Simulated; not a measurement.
Crystal: NbCo2.

```xyz
6
Lattice="0.0000 3.3870 3.3870 3.3870 0.0000 3.3870 3.3870 3.3870 0.0000" Properties=species:S:1:pos:R:3 pbc="T T T"
Nb    5.0805    5.0805    5.0805
Nb    3.3870    3.3870    3.3870
Co    2.5402    0.8468    2.5402
Co    2.5402    2.5402    0.8468
Co    0.8468    2.5402    2.5402
Co    0.8468    0.8468    0.8468
```

Base run:

```yaml
Program: an electronic-structure code
Functional: PBEsol
Potentials_or_basis: built-in PAW
Cutoff: "420 eV (not typed: the program's choice for these potentials)"
k_mesh: 6 × 6 × 6
Occupations: fermi-dirac, width 0.05 eV
Spin: collinear spin, ferromagnetic start
Starting_moments: "[0.0, 0.0, 2.5, 2.5, 2.5, 2.5] μB"
Fixed_moment: 10 μB
```

Its results: pressure 3.1 GPa; site moments Nb +0.80; Co +1.93 μB.

Question: The run is repeated on the same cell with these changes: fixed moment from 10 μB to 6 μB; moments at the start from [0.0, 0.0, 2.5, 2.5, 2.5, 2.5] to [0.0, 0.0, 1.5, 1.5, 1.5, 1.5]. What comes out?

Answer: Pressure -6.6 GPa; site moments Nb +0.29; Co +1.32 μB.

Caveats: the total moment is fixed, so each spin has its own Fermi level; the PAW data sets come from PBE, with cores solved anew for the run's functional, which leaves a small shift of forces and pressure; the thresholds are loose for stress.

Time and hardware: of two timed runs behind this (PBEsol single point; inputs of 6 atoms), the shorter needed 2.2 s of wall time and the longer 2.4 s, on 2 threads of AMD EPYC 9R45 (Zen 5). Launch command: `dft run input.yaml --threads 2 --pin off --max-ram 5632MiB --backend cpu --events-out ev --progress --plain --runs-dir out`. The hosts were shared with other jobs. The program was a development build.
